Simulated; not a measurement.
## CaH₁₂Cl₂O₆ — ³⁷Cl nuclear quadrupole resonance

Cell: a Materials Project structure (computed, not necessarily an observed phase).

```cif
data_CaH12Cl2O6
_symmetry_space_group_name_H-M 'P321'
_symmetry_Int_Tables_number 150
_cell_length_a 7.8841
_cell_length_b 7.8841
_cell_length_c 4.0303
_cell_angle_alpha 90.000
_cell_angle_beta 90.000
_cell_angle_gamma 120.000
loop_
_atom_site_label
_atom_site_type_symbol
_atom_site_symmetry_multiplicity
_atom_site_Wyckoff_symbol
_atom_site_fract_x
_atom_site_fract_y
_atom_site_fract_z
Ca Ca 1 a 0.0000 0.0000 0.0000
H2 H 6 g 0.1138 0.7657 0.5194
H8 H 6 g 0.1001 0.4361 0.0996
Cl Cl 2 d 0.6667 0.3333 0.6006
O16 O 3 f 0.2147 0.2147 0.5000
O19 O 3 e 0.6885 0.6885 0.0000
```

One atom of each set is listed.

Level of theory: DFT, r2SCAN, plane waves and PAW, scalar-relativistic, 500 eV cutoff, Γ-centred 3×3×5 k-points, Fermi–Dirac smearing 0.02 eV.

³⁷Cl: I = 3/2, Q = -63.93 mb (year-2017 value). Static lattice, zero field.

(1) At which frequencies do the ³⁷Cl NQR lines lie?

(2) And for ³⁵Cl (I = 3/2, Q = -81.12 mb) on Cl?

Answers

(1) For I = 3/2 there is one line, ν = (|C_Q|/2)(1 + η²/3)^½.

```
site  atoms  V_zz (10²¹ V/m²)  C_Q (MHz)     η  line frequencies (MHz)
  Cl      2             -2.65       4.10  0.00                    2.05
```

(2) C_Q scales with Q to 5.20 MHz, with lines at 2.60 MHz.

An axis of threefold or higher order runs through Cl, so V_zz lies along it and η is zero.

The largest force is 0.6 eV/Å, so the atoms aren't at the calculated equilibrium and relaxing them would move these values.

Hardware: 1 thread of Intel Xeon Platinum 8259CL CPU @ 2.50GHz (Skylake/Cascade Lake) (x86_64; 16 cores open to the job, memory cap 2.5 GiB, no GPU), a shared host with a load of 0.4 a core. Wall time 42 s, CPU time 41 s, peak memory 0.94 GiB.
